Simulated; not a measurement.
# ZrO2: a point defect seen from the nuclei (F on an O site), part 3 of 3

How do the nuclei near a point defect see it? The defect is F on an O site in ZrO2 (cell charge +1), first unrelaxed. The cell is a supercell built from a COD entry (perhaps calculated rather than measured). Planned: a single point, then a relaxation, then a check of hubbard.

DFT, PBE, plane-wave PAW, default files, scalar-relativistic, as far as a step names no other. The steps go on from the part before.

### Step 4. A check on settings: hamiltonian.hubbard changed

Contents of input.yaml:

```yaml
crystal:
  lattice:
    - [-5.9964618041, 5.2023, 5.2551587544]
    - [4.3009381959, -5.2023, 5.2551587544]
    - [5.9964618041, 5.2023, -5.2551587544]
  atoms:
    - { symbol: Zr, position: [0.12435, 0.2426, 0.15795] }
    - { symbol: Zr, position: [0.62435, 0.7426, 0.15795] }
    - { symbol: Zr, position: [0.62435, 0.2426, 0.65795] }
    - { symbol: Zr, position: [0.12435, 0.7426, 0.65795] }
    - { symbol: Zr, position: [0.41535, 0.5074, 0.63175] }
    - { symbol: Zr, position: [0.91535, 0.0074, 0.63175] }
    - { symbol: Zr, position: [0.91535, 0.5074, 0.13175] }
    - { symbol: Zr, position: [0.41535, 0.0074, 0.13175] }
    - { symbol: Zr, position: [0.87565, 0.7574, 0.84205] }
    - { symbol: Zr, position: [0.37565, 0.2574, 0.84205] }
    - { symbol: Zr, position: [0.37565, 0.7574, 0.34205] }
    - { symbol: Zr, position: [0.87565, 0.2574, 0.34205] }
    - { symbol: Zr, position: [0.58465, 0.4926, 0.36825] }
    - { symbol: Zr, position: [0.08465, 0.9926, 0.36825] }
    - { symbol: Zr, position: [0.08465, 0.4926, 0.86825] }
    - { symbol: Zr, position: [0.58465, 0.9926, 0.86825] }
    - { symbol: O, position: [0.61755, 0.4641, 0.60245] }
    - { symbol: O, position: [0.11755, 0.9641, 0.60245] }
    - { symbol: O, position: [0.11755, 0.4641, 0.10245] }
    - { symbol: O, position: [0.61755, 0.9641, 0.10245] }
    - { symbol: O, position: [0.13835, 0.2859, 0.40345] }
    - { symbol: O, position: [0.63835, 0.7859, 0.40345] }
    - { symbol: O, position: [0.63835, 0.2859, 0.90345] }
    - { symbol: O, position: [0.13835, 0.7859, 0.90345] }
    - { symbol: O, position: [0.38245, 0.5359, 0.39755] }
    - { symbol: O, position: [0.88245, 0.0359, 0.39755] }
    - { symbol: O, position: [0.88245, 0.5359, 0.89755] }
    - { symbol: O, position: [0.38245, 0.0359, 0.89755] }
    - { symbol: O, position: [0.86165, 0.7141, 0.59655] }
    - { symbol: O, position: [0.36165, 0.2141, 0.59655] }
    - { symbol: O, position: [0.36165, 0.7141, 0.09655] }
    - { symbol: O, position: [0.86165, 0.2141, 0.09655] }
    - { symbol: F, position: [0.3389, 0.20785, 0.20045] }
    - { symbol: O, position: [0.8389, 0.70785, 0.20045] }
    - { symbol: O, position: [0.8389, 0.20785, 0.70045] }
    - { symbol: O, position: [0.3389, 0.70785, 0.70045] }
    - { symbol: O, position: [0.4926, 0.54215, 0.88105] }
    - { symbol: O, position: [0.9926, 0.04215, 0.88105] }
    - { symbol: O, position: [0.9926, 0.54215, 0.38105] }
    - { symbol: O, position: [0.4926, 0.04215, 0.38105] }
    - { symbol: O, position: [0.6611, 0.79215, 0.79955] }
    - { symbol: O, position: [0.1611, 0.29215, 0.79955] }
    - { symbol: O, position: [0.1611, 0.79215, 0.29955] }
    - { symbol: O, position: [0.6611, 0.29215, 0.29955] }
    - { symbol: O, position: [0.5074, 0.45785, 0.11895] }
    - { symbol: O, position: [0.0074, 0.95785, 0.11895] }
    - { symbol: O, position: [0.0074, 0.45785, 0.61895] }
    - { symbol: O, position: [0.5074, 0.95785, 0.61895] }
total_charge: 1
kpoints:
  mp_grid: { grid: [3, 3, 3] }
scf:
  occupations: { method: fermi_dirac, width: 0.01 }
hamiltonian:
  xc: pbe
  pseudopotentials: { kind: paw }
  hubbard: { sites: [{ species: Zr, l: d, u_eff: 5.0 }], double_counting: fll }
output:
  forces: true
  stress: true
  populations: true
  efg:
    quadrupole_moments_barn: { Zr: -0.176, O: -0.02558 }
    contact_densities: true
```

Launch:

```
$ dft run input.yaml --threads 4 --pin off --max-ram 8192MiB --backend cpu --events-out ev --progress --plain --runs-dir out
```

The log of the run:

```text
Warning: RAYON_NUM_THREADS=4 ignored (pool sized by the plan → 4); use --threads N
Zr: projections on atomic orbitals take those of the free atom [Ar 3d10] 4s2 4p6 4d2 5s2, of charge +0.00 (hamiltonian.pseudopotentials.projection_atoms); the dataset's partial waves leave at most 4.4e-6 of an orbital's norm unspanned inside its sphere
O: projections on atomic orbitals take those of the free atom [He] 2s2 2p4, of charge +0.00 (hamiltonian.pseudopotentials.projection_atoms); the dataset's partial waves leave at most 1.9e-8 of an orbital's norm unspanned inside its sphere
F: projections on atomic orbitals take those of the free atom [He] 2s2 2p5, of charge +0.00 (hamiltonian.pseudopotentials.projection_atoms); the dataset's partial waves leave at most 1.6e-8 of an orbital's norm unspanned inside its sphere
Zr: output.efg is read without spin–orbit coupling, which moves field gradients at and beside such atoms by some per cent and up to a factor of two; PAW files take it under magnetization.noncollinear and magnetization.spin_orbit
[... 10 set-up lines as earlier in the session ...]
Crystal: 48 atoms, lattice volume = 563.039 Å³
Basis set: ecut = 420 eV, 11017 PW (Γ), exchange–correlation on 128×120×128 points (8 copies of the dense FFT grid, shifted against one another)
Bands: 240, of which v1, the nominal top of the filled ones, is band 192 counted from 1 (191 counted from 0)
[... 2 set-up lines as earlier in the session ...]
k-points: 14 of 27 (time reversal used)
[... 7 set-up lines as earlier in the session ...]
Initial density: superposition of atomic densities (chi_scale 0.1, normalization cell, long waves of neutral atoms scaled as one to the charged cell's electrons under a Hubbard term (reshape's long-wave potential 0.18 eV rms, cloud 2.41 Å wide))
[... 2 set-up lines as earlier in the session ...]
SCF iter   1: F=—  HF=-85385.478854 eV  |F-HF|=—  |Δ(HF+E_count)|=         —  Δρ=9.89e-2  dr2=6.35e1  ethr=3.10e-3  ⟨swp⟩=5.1  Hψ=12143  notcnv=0  defer=426
preconditioner: auto → Resta (q_TF=auto, 2.560 Å⁻¹)  ε∞=3.7  [insulator: Δε(μ)=3.416 eV  Ē_g=17.966 eV  σ=0.010 eV  W_gap=1.00  n_scr=160 (ndim 8)  ℏωp=29.4 eV  f_vac=0.000  D(μ)=0.00/eV (n_scr^D=0)  ε∞_Penn≈3.7]
SCF iter   2: F=—  HF=-85373.427097 eV  |F-HF|=—  |Δ(HF+E_count)|=    1.21e1  Δρ=4.88e-2  dr2=7.88e0  ethr=3.10e-3  ⟨swp⟩=4.0  Hψ=7901  notcnv=0  defer=584
SCF iter   3: F=—  HF=-85372.748425 eV  |F-HF|=—  |Δ(HF+E_count)|=   6.79e-1  Δρ=2.17e-2  dr2=2.55e0  ethr=2.05e-3  ⟨swp⟩=2.2  Hψ=6427  notcnv=0  defer=581
SCF iter   4: F=—  HF=-85372.765372 eV  |F-HF|=—  |Δ(HF+E_count)|=   1.69e-2  Δρ=4.18e-3  dr2=1.21e-1  ethr=6.65e-4  ⟨swp⟩=3.5  Hψ=5385  notcnv=0  defer=588
SCF iter   5: F=—  HF=-85372.798091 eV  |F-HF|=—  |Δ(HF+E_count)|=   3.27e-2  Δρ=2.48e-3  dr2=2.79e-2  ethr=3.15e-5  ⟨swp⟩=2.6  Hψ=6431  notcnv=0  defer=588
SCF iter   6: F=—  HF=-85372.803886 eV  |F-HF|=—  |Δ(HF+E_count)|=   5.80e-3  Δρ=9.08e-4  dr2=3.76e-3  ethr=7.27e-6  ⟨swp⟩=3.0  Hψ=5385  notcnv=0  defer=588
SCF iter   7: F=—  HF=-85372.805387 eV  |F-HF|=—  |Δ(HF+E_count)|=   1.50e-3  Δρ=3.53e-4  dr2=5.40e-4  ethr=9.80e-7  ⟨swp⟩=2.0  Hψ=4566  notcnv=0  defer=588
SCF iter   8: F=—  HF=-85372.805663 eV  |F-HF|=—  |Δ(HF+E_count)|=   2.75e-4  Δρ=1.33e-4  dr2=7.08e-5  ethr=1.41e-7  ⟨swp⟩=3.0  Hψ=5257  notcnv=0  defer=588
SCF iter   9: F=—  HF=-85372.804850 eV  |F-HF|=—  |Δ(HF+E_count)|=   8.13e-4  Δρ=3.26e-5  dr2=5.62e-6  ethr=1.84e-8  ⟨swp⟩=2.6  Hψ=5371  notcnv=0  defer=588
SCF iter  10: F=—  HF=-85372.804859 eV  |F-HF|=—  |Δ(HF+E_count)|=   9.08e-6  Δρ=2.58e-5  dr2=3.06e-6  ethr=1.46e-9  ⟨swp⟩=2.0  Hψ=5324  notcnv=0  defer=588
SCF iter  11: F=—  HF=-85372.804859 eV  |F-HF|=—  |Δ(HF+E_count)|=   3.10e-7  Δρ=4.65e-6  dr2=1.00e-7  ethr=7.98e-10  ⟨swp⟩=2.0  Hψ=4550  notcnv=0  defer=588
SCF iter  12: F=-85372.804859 eV  HF=-85372.804859 eV  |F-HF|=1.91e-9  |Δ(HF+E_count)|=   1.19e-7  Δρ=1.65e-6  dr2=1.35e-8  ethr=2.60e-11  ⟨swp⟩=15.2  Hψ=17261  notcnv=0
SCF 1 converged in 12 iterations: F = -85372.804859 eV  dr2 = 1.35e-8
SCF converged after 12 iterations
Free energy (F): -85372.804859 eV
Harris-Foulkes:  -85372.804859 eV  (|F-HF|=1.91e-9)
Internal energy: -85372.804859 eV  (E = F + TS)
E sigma→0 (E₀):  -85372.804859 eV
Fermi energy:    13.286029 eV
--- Per-component energies (eV) ---
[... 17 lines left out ...]
--- Forces (eV/Å), atoms counted from 1 ---
  atom   1  Zr     1.91139982    -3.01610826    -1.56134450
  atom   2  Zr    -0.24817569    -0.07773069     0.16486346
  atom   3  Zr     0.16027857     0.41537270    -0.18759596
  atom   4  Zr    -0.53804229    -0.21071116     0.00681662
  atom   5  Zr     0.85192004     0.23124887    -0.09610061
  atom   6  Zr     0.00733572    -0.43114634     0.40144291
[... 42 lines left out ...]
  max |Σ_I F_I| component: 1.90e-5 eV/Å
--- Stress (GPa, compression-positive) ---
       13.218079      -0.813264       0.478114
       -0.813264      12.958185       0.230290
        0.478114       0.230290      11.405046
  P = ⅓ Tr σ = 12.5271 GPa (125.271 kbar)
--- PAW observables at the nuclei: V_zz in 10²¹ V/m², potentials from the cell's mean, atoms counted from 1 ---
  atom   1  Zr V_zz =    +9.616063   η = 0.4881   by run symmetry: allowed   C_q = -40.9227 MHz
            electrostatic potential = -5924.070407 V   contact ρ = 490533.491320 e/Å³
  atom   2  Zr V_zz =    +5.207865   η = 0.1850   by run symmetry: allowed   C_q = -22.1629 MHz
            electrostatic potential = -5924.954243 V   contact ρ = 490534.938900 e/Å³
  atom   3  Zr V_zz =    +4.918901   η = 0.2640   by run symmetry: allowed   C_q = -20.9332 MHz
            electrostatic potential = -5924.970159 V   contact ρ = 490534.989781 e/Å³
  atom   4  Zr V_zz =    +5.108254   η = 0.2697   by run symmetry: allowed   C_q = -21.7390 MHz
            electrostatic potential = -5924.994850 V   contact ρ = 490534.998452 e/Å³
  atom   5  Zr V_zz =    +5.169913   η = 0.0990   by run symmetry: allowed   C_q = -22.0014 MHz
            electrostatic potential = -5924.948741 V   contact ρ = 490534.959040 e/Å³
  atom   6  Zr V_zz =    +5.209945   η = 0.0828   by run symmetry: allowed   C_q = -22.1718 MHz
            electrostatic potential = -5924.959910 V   contact ρ = 490535.008683 e/Å³
  atom   7  Zr V_zz =    +5.106554   η = 0.2811   by run symmetry: allowed   C_q = -21.7318 MHz
            electrostatic potential = -5925.036177 V   contact ρ = 490534.987835 e/Å³
  atom   8  Zr V_zz =    -8.082018   η = 0.9958   by run symmetry: allowed   C_q = +34.3943 MHz
            electrostatic potential = -5924.098928 V   contact ρ = 490533.571244 e/Å³
  atom   9  Zr V_zz =    +5.035089   η = 0.3774   by run symmetry: allowed   C_q = -21.4276 MHz
            electrostatic potential = -5924.873374 V   contact ρ = 490534.979799 e/Å³
  atom  10  Zr V_zz =    +5.128660   η = 0.2774   by run symmetry: allowed   C_q = -21.8258 MHz
            electrostatic potential = -5924.978599 V   contact ρ = 490535.008551 e/Å³
  atom  11  Zr V_zz =    +5.262414   η = 0.1578   by run symmetry: allowed   C_q = -22.3950 MHz
            electrostatic potential = -5924.881359 V   contact ρ = 490534.890144 e/Å³
  atom  12  Zr V_zz =    +5.270241   η = 0.0451   by run symmetry: allowed   C_q = -22.4284 MHz
            electrostatic potential = -5924.892156 V   contact ρ = 490534.867804 e/Å³
  atom  13  Zr V_zz =   +10.018994   η = 0.3095   by run symmetry: allowed   C_q = -42.6374 MHz
            electrostatic potential = -5924.245777 V   contact ρ = 490533.915158 e/Å³
  atom  14  Zr V_zz =    +5.231020   η = 0.1650   by run symmetry: allowed   C_q = -22.2615 MHz
            electrostatic potential = -5924.981597 V   contact ρ = 490535.044424 e/Å³
  atom  15  Zr V_zz =    +5.080180   η = 0.2206   by run symmetry: allowed   C_q = -21.6195 MHz
            electrostatic potential = -5924.995937 V   contact ρ = 490534.992565 e/Å³
  atom  16  Zr V_zz =    +5.077823   η = 0.1417   by run symmetry: allowed   C_q = -21.6095 MHz
            electrostatic potential = -5924.977583 V   contact ρ = 490534.966078 e/Å³
  atom  17  O  V_zz =    +1.152581   η = 0.0250   by run symmetry: allowed   C_q = -0.7129 MHz
            electrostatic potential = -628.122120 V   contact ρ = 2156.215387 e/Å³
  atom  18  O  V_zz =    +1.126900   η = 0.6092   by run symmetry: allowed   C_q = -0.6970 MHz
            electrostatic potential = -628.387562 V   contact ρ = 2156.248500 e/Å³
  atom  19  O  V_zz =    +1.163906   η = 0.8195   by run symmetry: allowed   C_q = -0.7199 MHz
            electrostatic potential = -628.202167 V   contact ρ = 2156.274609 e/Å³
  atom  20  O  V_zz =    -1.274857   η = 0.7686   by run symmetry: allowed   C_q = +0.7885 MHz
            electrostatic potential = -628.160381 V   contact ρ = 2156.309523 e/Å³
  atom  21  O  V_zz =    +1.399298   η = 0.8708   by run symmetry: allowed   C_q = -0.8655 MHz
            electrostatic potential = -628.150960 V   contact ρ = 2156.320584 e/Å³
  atom  22  O  V_zz =    +0.785405   η = 0.2147   by run symmetry: allowed   C_q = -0.4858 MHz
            electrostatic potential = -628.234519 V   contact ρ = 2156.271397 e/Å³
  atom  23  O  V_zz =    +1.013349   η = 0.8227   by run symmetry: allowed   C_q = -0.6268 MHz
            electrostatic potential = -628.392621 V   contact ρ = 2156.237883 e/Å³
  atom  24  O  V_zz =    -1.073721   η = 0.6148   by run symmetry: allowed   C_q = +0.6641 MHz
            electrostatic potential = -628.107006 V   contact ρ = 2156.236401 e/Å³
  atom  25  O  V_zz =    -1.115616   η = 0.5670   by run symmetry: allowed   C_q = +0.6900 MHz
            electrostatic potential = -627.839073 V   contact ρ = 2156.300221 e/Å³
  atom  26  O  V_zz =    +1.128709   η = 0.6165   by run symmetry: allowed   C_q = -0.6981 MHz
            electrostatic potential = -628.364057 V   contact ρ = 2156.244118 e/Å³
  atom  27  O  V_zz =    +1.018648   η = 0.6747   by run symmetry: allowed   C_q = -0.6301 MHz
            electrostatic potential = -628.367880 V   contact ρ = 2156.239837 e/Å³
  atom  28  O  V_zz =    +1.322095   η = 0.8980   by run symmetry: allowed   C_q = -0.8177 MHz
            electrostatic potential = -628.157413 V   contact ρ = 2156.207898 e/Å³
  atom  29  O  V_zz =    +1.302424   η = 0.9916   by run symmetry: allowed   C_q = -0.8056 MHz
            electrostatic potential = -628.172678 V   contact ρ = 2156.270147 e/Å³
  atom  30  O  V_zz =    -0.989468   η = 0.9281   by run symmetry: allowed   C_q = +0.6120 MHz
            electrostatic potential = -628.331229 V   contact ρ = 2156.241046 e/Å³
  atom  31  O  V_zz =    +0.667532   η = 0.6118   by run symmetry: allowed   C_q = -0.4129 MHz
            electrostatic potential = -628.215211 V   contact ρ = 2156.288517 e/Å³
  atom  32  O  V_zz =    +1.880128   η = 0.4054   by run symmetry: allowed   C_q = -1.1629 MHz
            electrostatic potential = -628.209807 V   contact ρ = 2156.232736 e/Å³
  atom  33  F  V_zz =    -4.195687   η = 0.7388   by run symmetry: allowed
            electrostatic potential = -741.145739 V   contact ρ = 3126.622551 e/Å³
  atom  34  O  V_zz =    -1.842095   η = 0.6384   by run symmetry: allowed   C_q = +1.1394 MHz
            electrostatic potential = -628.946107 V   contact ρ = 2156.443381 e/Å³
  atom  35  O  V_zz =    -1.752813   η = 0.7322   by run symmetry: allowed   C_q = +1.0842 MHz
            electrostatic potential = -628.936846 V   contact ρ = 2156.444329 e/Å³
  atom  36  O  V_zz =    -1.807775   η = 0.7306   by run symmetry: allowed   C_q = +1.1181 MHz
            electrostatic potential = -628.923649 V   contact ρ = 2156.445984 e/Å³
  atom  37  O  V_zz =    -1.918289   η = 0.7319   by run symmetry: allowed   C_q = +1.1865 MHz
            electrostatic potential = -628.929915 V   contact ρ = 2156.448904 e/Å³
  atom  38  O  V_zz =    +1.636382   η = 0.8290   by run symmetry: allowed   C_q = -1.0121 MHz
            electrostatic potential = -628.571867 V   contact ρ = 2156.463138 e/Å³
  atom  39  O  V_zz =    -1.752559   η = 0.6652   by run symmetry: allowed   C_q = +1.0840 MHz
            electrostatic potential = -628.933792 V   contact ρ = 2156.447002 e/Å³
  atom  40  O  V_zz =    +1.525988   η = 0.9928   by run symmetry: allowed   C_q = -0.9439 MHz
            electrostatic potential = -628.571756 V   contact ρ = 2156.462110 e/Å³
  atom  41  O  V_zz =    -1.768745   η = 0.6923   by run symmetry: allowed   C_q = +1.0940 MHz
            electrostatic potential = -628.873397 V   contact ρ = 2156.436521 e/Å³
  atom  42  O  V_zz =    -1.682960   η = 0.7301   by run symmetry: allowed   C_q = +1.0409 MHz
            electrostatic potential = -628.917604 V   contact ρ = 2156.452623 e/Å³
  atom  43  O  V_zz =    -1.818509   η = 0.6979   by run symmetry: allowed   C_q = +1.1248 MHz
            electrostatic potential = -628.908334 V   contact ρ = 2156.442319 e/Å³
  atom  44  O  V_zz =    -2.439739   η = 0.8463   by run symmetry: allowed   C_q = +1.5090 MHz
            electrostatic potential = -628.434656 V   contact ρ = 2156.479898 e/Å³
  atom  45  O  V_zz =    -2.106081   η = 0.4842   by run symmetry: allowed   C_q = +1.3027 MHz
            electrostatic potential = -628.572198 V   contact ρ = 2156.423165 e/Å³
  atom  46  O  V_zz =    -1.593792   η = 0.1571   by run symmetry: allowed   C_q = +0.9858 MHz
            electrostatic potential = -628.574153 V   contact ρ = 2156.499101 e/Å³
  atom  47  O  V_zz =    -1.776337   η = 0.7645   by run symmetry: allowed   C_q = +1.0987 MHz
            electrostatic potential = -628.916975 V   contact ρ = 2156.443049 e/Å³
  atom  48  O  V_zz =    -1.904543   η = 0.6922   by run symmetry: allowed   C_q = +1.1780 MHz
            electrostatic potential = -628.916883 V   contact ρ = 2156.446502 e/Å³
--- Band table (eV; the first three rows and the last of 14) ---
[... 4 lines left out ...]
Occupation matrices written to <dir>
--- Löwdin populations: 48 sites ---
  site symbol       q [e]
[... 48 lines left out ...]
  spilling = 0.004957 (of n_electrons = 384.000000)
```

It took 2.7 min on 4 threads of AMD EPYC 7R43 (Zen 3), shared host; peak memory 4.3 GiB.

State: gap on the mesh 4.40 eV, largest force 3.897 eV/Å, pressure 12.5 GPa.

What changed since step 2 (V_zz in 10²¹ V/m²; 12 of 48 rows, with the four largest changes of size):

```csv
site,atoms,"V_zz, PBE","V_zz, new settings","η, PBE","η, new settings"
F,33,-4.02,-4.20,0.78,0.74
Zr1,1,8.89,9.62,0.54,0.49
Zr8,8,-7.68,-8.08,0.93,1.00
Zr13,13,9.21,10.02,0.36,0.31
O25,25,1.26,-1.12,0.86,0.57
O44,44,1.86,-2.44,0.61,0.85
O45,45,1.38,-2.11,0.84,0.48
O46,46,-0.86,-1.59,0.59,0.16
O38,38,0.99,1.64,0.46,0.83
O43,43,1.03,-1.82,0.60,0.70
O39,39,0.96,-1.75,0.57,0.67
O34,34,1.04,-1.84,0.65,0.64
```

The sizes of the gradients above 0.15 moved by 5 % in the median, 84 % at the site that moves most (small gradients counted from 0.15; O46, -0.86 to -1.59), with a change of sign at O25, O44, O45 and others.

### Step 5. Simulated spectra, from step 3

⁹¹Zr (I = 5/2, Q = -176.0 mb) at 28.2 T, Larmor frequency 112.1 MHz. Second-order quadrupolar shifts of the central transition; chemical shifts are not computed, so all sites share one zero.

| site | count | C_Q (MHz) | η | ν_Q (MHz) | δ_QIS (ppm) |
| --- | --- | --- | --- | --- | --- |
| Zr8 | 1 | -26.3 | 0.72 | 3.94 | -387.0 |
| Zr1 | 1 | -35.8 | 0.35 | 5.37 | -636.5 |
| Zr13 | 1 | -38.7 | 0.75 | 5.81 | -849.7 |
| Zr7 | 1 | -22.9 | 0.10 | 3.44 | -252.3 |

⁹¹Zr central transition, static powder:

kHz, intensity and a bar:
```
   -506.9          0 
   -472.9          2 #
   -439.0          6 ##
   -405.0          6 ##
   -371.0          6 ##
   -337.1          7 ##
   -303.1         13 ####
   -269.2         18 #####
   -235.2         20 ######
   -201.3         32 ##########
   -167.3         42 ############
   -133.4         46 ##############
    -99.4         82 #########################
    -65.5        100 ##############################
    -31.5         92 ############################
      2.5         84 #########################
     36.4         93 ############################
     70.4         52 ################
    104.3         33 ##########
    138.3         16 #####
    172.2          7 ##
    206.2          5 #
    240.1          2 #
    274.1          0
```

### Step 6. Outcome

What follows sums up all 3 parts.

```
                                                              quantity                                                                                                                                                            value
                                                        state (step 3)                                                                                              gap on the mesh 3.74 eV, largest force 0.035 eV/Å, pressure 6.2 GPa
                                      V_zz by site, step 3 (10²¹ V/m²)                                                                               F -4.78, Zr8 6.18, Zr1 8.41, Zr13 9.10, O25 0.57, O44 -1.54, O46 0.88, O38 1.02, …
                                           largest C_Q in size, step 3                                                                                                                                           38.7 MHz, ⁹¹Zr at Zr13
                                  step 3 (ions relaxed) against step 2    9 % in the median, 55 % at the site that moves most (small gradients counted from 0.15; O25, 1.26 to 0.57), with a change of sign at Zr8, O44, O45 and others
step 4 (hamiltonian.hubbard changed) against step 2, before relaxation  5 % in the median, 84 % at the site that moves most (small gradients counted from 0.15; O46, -0.86 to -1.59), with a change of sign at O25, O44, O45 and others
```

Site Zr13 (6 O at 2.05–2.21 Å, 1 F at 2.31 Å) carries the largest gradient. The runs allow no spin. Moves of at most 0.14 Å on relaxation changed gradients by up to 55 % in size at the worst site (9 % in the median) (gradients over 0.15 counted), so small moves matter. At 28.2 T the ⁹¹Zr line of the largest coupling listed spans about 700 kHz, too broad for magic-angle spinning to narrow; it calls for wide-line methods. The defect repeats with the cell of 48 atoms, so it feels its images: sites between two images don't show the values beside a lone defect, and zeros or small values of η there can come from the images' arrangement. O and Zr carry a gradient in the pure host already, so the values there aren't the defect's effect alone. A uniform background compensates the cell's charge. The cell keeps the host's lattice, where the PBE pressure is 6 GPa (in a charged cell this depends on the convention for the mean potential). The program warns that gradients near heavy atoms lack spin–orbit coupling.
